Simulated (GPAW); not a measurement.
Set up this calculation in GPAW 26.7.0, as an ASE script.

```yaml
Task: equation of state
Functional: PBEsol
Potentials_or_basis: PAW data sets generated in the run's folder for this functional
Cutoff: 600 eV
Basis: pw
k_mesh: 7 × 7 × 7
Occupations: fermi-dirac, width 0.05 eV
Spin: no spin polarisation
Maxiter: 150
Eos_scales: "[0.94, 0.96, 0.98, 1.0, 1.02, 1.04, 1.06]"
```

The system is NbRu3.

```
Ru Nb
1.0
     3.88511    0.00000    0.00000
     0.00000    3.88511    0.00000
     0.00000    0.00000    3.88511
Ru Nb
3 1
Cartesian
  1.9426 0.0000 1.9426
  1.9426 1.9426 0.0000
  0.0000 1.9426 1.9426
  0.0000 0.0000 0.0000
```

The cell comes from a database or a generator and needn't be the stable form of this composition.

The input as run:

run.py

```python
from ase import Atoms
from ase.eos import EquationOfState
from ase.io import Trajectory
from ase.units import GPa
from gpaw import GPAW, PW, setup_paths

setup_paths.insert(0, '.')

atoms = Atoms(['Ru', 'Ru', 'Ru', 'Nb'],
              cell=[[3.88511099, 0.0, 0.0],
                    [0.0, 3.88511099, 0.0],
                    [0.0, 0.0, 3.88511099]],
              scaled_positions=[[0.5, 0.0, 0.5],
                                [0.5, 0.5, 0.0],
                                [0.0, 0.5, 0.5],
                                [0.0, 0.0, 0.0]],
              pbc=True)

traj = Trajectory('eos.traj', 'w')
volumes, energies = [], []
for x in [0.94, 0.96, 0.98, 1.0, 1.02, 1.04, 1.06]:
    a = atoms.copy()
    a.set_cell(atoms.cell * x**(1 / 3), scale_atoms=True)
    calc = GPAW(mode=PW(600),
                xc='PBEsol',
                kpts={'size': (7, 7, 7), 'gamma': True},
                occupations={'name': 'fermi-dirac', 'width': 0.05},
                nbands=53,
                convergence={'density': 1e-05, 'energy': 1e-05},
                maxiter=150,
                txt=f'eos-{x:.2f}.txt')
    a.calc = calc
    energies.append(a.get_potential_energy(force_consistent=True))
    volumes.append(a.get_volume())
    p = -a.get_stress()[:3].mean() / GPa
    calc.write(f'eos-{x:.2f}.gpw')
    traj.write(a)
    print(f'{x:.2f} {volumes[-1]:10.4f} A^3 {energies[-1]:14.6f} eV {p:9.3f} GPa', flush=True)

v0, e0, B = EquationOfState(volumes, energies, eos='birchmurnaghan').fit()
print(f'V0 = {v0:.4f} A^3, E0 = {e0:.6f} eV, B0 = {B / GPa:.2f} GPa')
```

Potentials or basis: PAW data sets generated in the run's folder for this functional, pw.

Launch:

```sh
$ gpaw-setup -f PBEsol Nb Ru
$ OMP_NUM_THREADS=1 python run.py
```

It gave:

The equilibrium volume is 14.24 Å³/atom and the bulk modulus is 293 GPa. The pressure derivative of the bulk modulus is 4.6.

It took 6.2 min on 1 thread of Arm Neoverse V1 (shared host), peak memory 0.33 GiB.
